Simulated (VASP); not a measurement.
Crystal: Ga2Pt.

```
CELL_PARAMETERS angstrom
0.00000 2.96792 2.96792
2.96792 0.00000 2.96792
2.96792 2.96792 0.00000
ATOMIC_POSITIONS crystal
Ga 0.75000 0.75000 0.75000
Ga 0.25000 0.25000 0.25000
Pt 0.00000 0.00000 0.00000
```

The cell comes from a database or a generator and needn't be the stable form of this composition.

| Item | Value |
| --- | --- |
| Program | VASP 6.6.1 |
| Task | relaxation of cell and atoms |
| Functional | PBE |
| Potentials or basis | VASP PAW PBE potentials, release 64 (Ga_d, Pt) |
| Cutoff | 600 eV |
| k mesh | 6 × 6 × 6 |
| Occupations | gaussian, width 0.1 eV |
| Spin | no spin polarisation |

At the start: pressure 4.7 GPa; volume 17.43 Å³/atom.

Problem. How do energy, volume and symmetry change on relaxing?

Solution. Over 3 steps the energy falls by 9.7 meV/atom and the volume is 18.12 Å³/atom (+4.0 %); space group Fm-3m (No. 225, to 0.05 Å).

The path:
```
step  energy change (eV)  largest force (eV/Å)  pressure (GPa)  volume (Å³)
   1              0.0000                0.0000            4.69        52.29
   2             -0.0078                0.0000           -3.46        56.24
   3             -0.0292                0.0000           -0.02        54.35
```

Final structure:
```
CELL_PARAMETERS angstrom
0.00000 3.00656 3.00656
3.00656 0.00000 3.00656
3.00656 3.00656 0.00000
ATOMIC_POSITIONS crystal
Ga 0.75000 0.75000 0.75000
Ga 0.25000 0.25000 0.25000
Pt 0.00000 0.00000 0.00000
```

Time and hardware: the PBE cell relaxation behind this (3 atoms in its input) needed 1.7 min of wall time on one MPI rank of Intel Xeon Platinum 8259CL (Skylake/Cascade Lake). The command was `mpirun -np 1 vasp_std > vasp.out`. The host was shared, so the time is rough.
